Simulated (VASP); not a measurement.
Crystal: SnSeS.

```
Sn Se S
1.0
     3.76020    0.00000    0.00000
    -1.88010    3.25643    0.00000
     0.00000    0.00000    6.36403
Sn Se S
1 1 1
Direct
  0.33333 0.66667 0.00765
  0.00000 0.00000 0.75771
  0.66667 0.33333 0.23464
```

The cell comes from a database or a generator and needn't be the stable form of this composition.

```yaml
Program: VASP 6.6.1
Task: single point
Functional: LDA
Potentials_or_basis: VASP PAW LDA potentials, release 64 (Sn, Se, S)
Cutoff: 900 eV
k_mesh: 12 × 12 × 6
Occupations: gaussian, width 0.05 eV
Spin: no spin polarisation
```

On this cell: pressure -2.3 GPa; largest force 0.066 eV/Å; band gap on the k mesh 0.84 eV, indirect (least direct gap 1.22 eV).

The same run follows on a disturbed copy (grid = ENCUT=900 k=12x12x6 ISMEAR=0 SIGMA=0.05 PREC=Accurate EDIFF=1e-08 LREAL=False ADDGRID=False LASPH=True; atoms moved at random, drawn with an rms of 0.1 Å):

```
CELL_PARAMETERS angstrom
3.76020 0.00000 0.00000
-1.88010 3.25643 0.00000
0.00000 0.00000 6.36403
ATOMIC_POSITIONS crystal
Sn 0.33988 0.66479 0.00475
Se 0.01456 0.99592 0.75327
S 0.66697 0.32504 0.24782
```

What changes?

The energy moves by +17.8 meV/atom; pressure -4.1 GPa; largest force 0.893 eV/Å; band gap on the k mesh 0.67 eV, indirect (least direct gap 1.18 eV).

Forces on the atoms (eV/Å):
```
Sn   0.082 -0.060  0.668
Se  -0.127  0.016  0.223
S    0.045  0.044 -0.891
```

Stress tensor (GPa, compression positive):
```
-3.64 -0.06  0.51
-0.06 -3.74  0.07
 0.51  0.07 -5.05
```

Caveats: spin-orbit coupling is left out, which moves the levels of the heavy elements.

A k mesh can miss the band edges.

Time and hardware: of two timed runs behind this (LDA single point; inputs of 3 atoms), the shorter took 2.5 min of wall time and the longer 10 min, on one MPI rank of Intel Xeon 6975P-C (Granite Rapids). Launch command: `mpirun -np 1 vasp_std > vasp.out`. The hosts were shared with other jobs, which can slow a run.
